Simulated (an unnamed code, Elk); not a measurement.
Pt: Fourier components of the all-electron density

```
CELL_PARAMETERS angstrom
0.00000 1.95790 1.95790
1.95790 0.00000 1.95790
1.95790 1.95790 0.00000
ATOMIC_POSITIONS crystal
Pt 0.00000 0.00000 0.00000
```

The cell comes from COD entry 9012957, which wasn't checked; take it as a given geometry. It is an old determination, and later ones may differ.

No spin–orbit coupling, which matters for the heavy atoms here.

Method: DFT, PBE, all-electron APW+lo, Dirac cores, scalar-relativistic bands in Elk 11.2.3 with local patches.

Settings: a Γ-centred 13×13×13 k mesh, Fermi–Dirac smearing of 0.0816 eV, R·Kmax = 8 on the mean sphere radius, lmax = 10, no spin polarisation; the unnamed code's LAPW agrees with Elk's plain run of this crystal in finding no gap (where the two part, Elk's levels and gaps are left out).

|F| is in electrons for the cell listed above (1 atom), for atoms at rest (no thermal factor, no anomalous dispersion); h k l refer to that cell's reciprocal vectors, one member of each set of equal d and |F|.

```json
{"h k l": "0 0 1", "count": "8", "d (Å)": "2.2608", "sin θ/λ (1/Å)": "0.221", "F modulus (e)": "64.37"}
{"h k l": "0 1 1", "count": "6", "d (Å)": "1.9579", "sin θ/λ (1/Å)": "0.255", "F modulus (e)": "61.72"}
{"h k l": "0 1 -1", "count": "12", "d (Å)": "1.3844", "sin θ/λ (1/Å)": "0.361", "F modulus (e)": "?"}
{"h k l": "2 0 1", "count": "24", "d (Å)": "1.1807", "sin θ/λ (1/Å)": "0.423", "F modulus (e)": "50.55"}
{"h k l": "0 0 2", "count": "8", "d (Å)": "1.1304", "sin θ/λ (1/Å)": "0.442", "F modulus (e)": "49.43"}
{"h k l": "2 2 0", "count": "6", "d (Å)": "0.9789", "sin θ/λ (1/Å)": "0.511", "F modulus (e)": "45.85"}
{"h k l": "0 1 -2", "count": "24", "d (Å)": "0.8983", "sin θ/λ (1/Å)": "0.557", "F modulus (e)": "43.53"}
{"h k l": "1 -1 -2", "count": "24", "d (Å)": "0.8756", "sin θ/λ (1/Å)": "0.571", "F modulus (e)": "?"}
{"h k l": "1 1 -2", "count": "24", "d (Å)": "0.7993", "sin θ/λ (1/Å)": "0.626", "F modulus (e)": "40.46"}
{"h k l": "3 2 0", "count": "24", "d (Å)": "0.7536", "sin θ/λ (1/Å)": "0.663", "F modulus (e)": "38.95"}
{"h k l": "3 0 0", "count": "8", "d (Å)": "0.7536", "sin θ/λ (1/Å)": "0.663", "F modulus (e)": "38.89"}
{"h k l": "2 -2 0", "count": "12", "d (Å)": "0.6922", "sin θ/λ (1/Å)": "0.722", "F modulus (e)": "?"}
{"h k l": "3 4 2", "count": "48", "d (Å)": "0.6619", "sin θ/λ (1/Å)": "0.755", "F modulus (e)": "35.45"}
{"h k l": "1 -3 0", "count": "24", "d (Å)": "0.6526", "sin θ/λ (1/Å)": "0.766", "F modulus (e)": "35.06"}
{"h k l": "3 0 3", "count": "6", "d (Å)": "0.6526", "sin θ/λ (1/Å)": "0.766", "F modulus (e)": "35.11"}
{"h k l": "1 -3 -2", "count": "24", "d (Å)": "0.6191", "sin θ/λ (1/Å)": "0.808", "F modulus (e)": "33.68"}
{"h k l": "1 0 4", "count": "24", "d (Å)": "0.5972", "sin θ/λ (1/Å)": "0.837", "F modulus (e)": "32.67"}
{"h k l": "2 -2 2", "count": "24", "d (Å)": "0.5903", "sin θ/λ (1/Å)": "0.847", "F modulus (e)": "32.38"}
```

Q: Fill in the row 2 -2 0.

A: |F| = 36.64 e.

Q: Fill in the row 1 -1 -2.

A: |F| = 42.89 e.

Q: Fill in the row 0 1 -1.

A: |F| = 54.35 e.

Q: What is F(000)?

A: The number of electrons in the cell, 78.

Wall time: unnamed code, 28 s on one thread (processor not recorded). Some hosts were shared with other jobs. The unnamed code was a development build.
